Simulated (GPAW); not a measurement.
Crystal: In.

```xyz
2
Lattice="3.3355 0.0000 0.0000 -1.6677 2.8886 0.0000 0.0000 0.0000 5.5091" Properties=species:S:1:pos:R:3 pbc="T T T"
In    1.6677    0.9629    4.1319
In    0.0000    1.9257    1.3773
```

This isn't the form of In at room conditions, which is tetragonal.

```yaml
Program: GPAW 26.7.0
Task: relaxation of cell and atoms
Functional: PBEsol
Dispersion: D3(BJ)+ATM
Potentials_or_basis: PAW data sets generated in the run's folder for this functional
Cutoff: 600 eV
Basis: pw
k_mesh: 8 × 8 × 4
Occupations: fermi-dirac, width 0.05 eV
Spin: no spin polarisation
```

At the start: pressure -3.7 GPa; volume 26.54 Å³/atom.

**Question.** Where does the relaxation end?

**Answer.** Over 10 steps the energy falls by 43.8 meV/atom and the volume is 24.56 Å³/atom (-7.5 %); space group P6_3/mmc (No. 194, to 0.05 Å).

Step by step:
| step | energy change (eV) | largest force (eV/Å) | pressure (GPa) | volume (Å³) |
| --- | --- | --- | --- | --- |
| 1 | 0.0000 | 0.0000 | -3.67 | 53.08 |
| 2 | -0.0152 | 0.0000 | -3.25 | 52.39 |
| 3 | -0.0622 | 0.0000 | 1.35 | 47.41 |
| 4 | -0.0666 | 0.0000 | 0.09 | 48.46 |
| 5 | -0.0684 | 0.0000 | 0.07 | 48.48 |
| 6 | -0.0784 | 0.0000 | 0.15 | 48.54 |
| 7 | 0.0286 | 0.0001 | 1.64 | 49.18 |
| 8 | -0.0873 | 0.0001 | 0.07 | 49.10 |
| 9 | -0.0876 | 0.0000 | 0.00 | 49.08 |
| 10 | -0.0876 | 0.0000 | 0.00 | 49.12 |

Final structure:
```xyz
2
Lattice="3.1620 0.0000 0.0000 -1.5810 2.7384 0.0000 0.0000 0.0000 5.6724" Properties=species:S:1:pos:R:3 pbc="T T T"
In    1.5810    0.9128    4.2543
In    0.0000    1.8256    1.4181
```

Caveat: the real-space grid changes only in steps as the cell moves; pairwise dispersion overbinds metals, which lowers pressure and volume.

The GPAW run behind this (2 atoms in its input) took 2.8 min on one thread of Arm Neoverse V2. The host was shared, so the time is rough.
